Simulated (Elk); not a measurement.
# Deep levels in Nb

```
Nb
1.0
    -1.65882    1.65882    1.65882
     1.65882   -1.65882    1.65882
     1.65882    1.65882   -1.65882
Nb
1
Cartesian
  0.0000 0.0000 0.0000
```

The cell is the one relaxed in the Materials Project (mp-75), not relaxed further here; entries there can be hypothetical.

Spin polarisation is left out, and whether a magnetic state lies lower isn't shown here.

All numbers below come from Elk 11.2.3 with local patches, DFT, PBE, all-electron APW+lo, Dirac cores, scalar-relativistic bands.

Numerical set-up: a Γ-centred 12×12×12 k mesh, Fermi–Dirac smearing of 0.0544 eV, R·Kmax = 8 on the mean sphere radius, lmax = 10, no spin polarisation; no run of a second program bears this one out, and levels, gaps and moments can depend on Elk's basis and start.

Levels are Kohn–Sham eigenvalues in eV below the Fermi level. Cores are solved by the Dirac equation on point nuclei, without Breit or QED terms; the bands are scalar-relativistic. These are initial-state values: measured binding energies are usually larger (except deep s levels of the heaviest atoms), while splittings and shifts carry over better.

Q: List the core levels of Nb.

A: 1s 18795.9, 2s 2625.1, 2p1/2 2408.7, 2p3/2 2313.0, 3s 434.59, 3p1/2 353.12, 3p3/2 337.60, 3d3/2 193.80, 3d5/2 190.91.

Q: What are the spin–orbit splittings of the core shells of Nb?

A: 2p 95.7 eV, 3p 15.5 eV, 3d 2.9 eV.

Shifts from these values (positive: deeper below the Fermi level) under changes of the run:

| change | Nb 1s (eV) | Nb 3d5/2 (eV) |
| --- | --- | --- |
| volume scaled by 1.05 | +0.19 | +0.18 |
| volume scaled by 0.94 | -0.24 | -0.22 |
| volume scaled by 0.98 | -0.08 | -0.07 |
| volume scaled by 1.01 | +0.04 | +0.04 |
| volume scaled by 1.04 | +0.15 | +0.14 |
| volume scaled by 0.96 | -0.16 | -0.15 |
| volume scaled by 0.99 | -0.04 | -0.04 |
| volume scaled by 1.02 | +0.08 | +0.07 |
| volume scaled by 1.06 | +0.23 | +0.21 |

Timing: 10 timed runs behind this took 13 to 21 s of wall time each (median 13 s), on one thread of various Arm Neoverse and Intel Xeon processors. Launch command: `OMP_NUM_THREADS=1 elk`. The hosts were shared with other jobs.
